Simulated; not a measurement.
Runs of the program on Ta2C. It takes space group P-3m1 (No. 164, trigonal). The conventional cell has a = 3.106 Å, b = 3.106 Å, c = 4.946 Å, α = 90.00°, β = 90.00°, γ = 120.00°. Ta (site symmetry 3m) has 3 C at 2.18 Å as nearest neighbours. C (site symmetry -3m) is surrounded by 6 Ta at 2.18 Å.

```tsv
task	level	spin	cell	k mesh	cutoff (eV)	smearing	basis error allowed	mesh quality	gap on the mesh (eV)	pressure (GPa)	largest force (eV/Å)
projected density of states	RPBE+D3(BJ)	non-collinear, ferromagnetic start	as given	8 × 8 × 4	371	fermi-dirac 0.1 eV	0.0005 eV/atom	coarse	-	-33.4	0.22
single point	PBE	off	atoms moved at random, drawn with an rms of 0.05 Å	10 × 10 × 6	353	fermi-dirac 0.05 eV	0.001 eV/atom	not flagged	none	3.6	0.55
single point	PBE	off	as given	6 × 6 × 4	316	fermi-dirac 0.02 eV	0.002 eV/atom	coarse	none	(a)	0.46
single point	PBE	off	as given	10 × 10 × 6	343	fermi-dirac 0.05 eV	0.001 eV/atom	not flagged	none	4.0	0.20
```

Alike in all rows: potentials or basis all-electron LAPW, scalar-relativistic.

Question: Estimate the missing entries.

Answer: (a) 3.8.

Caveats: some runs use coarse meshes; the pressure on the cell as given is tens of GPa (some runs); the k mesh is thin for a metal, which can move the energy by tens of meV per atom (some runs); spin-orbit coupling is left out, which moves the levels of the heavy elements (some runs); pairwise dispersion overbinds metals, which lowers pressure and volume (some runs); the starting moments weren't kept (some runs).

A k mesh can miss the band edges, and the runs leave out spin-orbit coupling on Ta.

A gap of «none» marks a metal or a gap under the smearing width.

Cost: 4 timed runs behind this (inputs of 3 atoms) took 9.8 s to 8.9 min of wall time each, on 2 threads of Arm Neoverse N1 or Arm Neoverse V1. Launch command: `dft run input.yaml --threads 2 --pin off --max-ram 5120MiB --backend cpu --events-out ev --progress --plain --runs-dir out`. The hosts were shared with other jobs. The program was a development build.
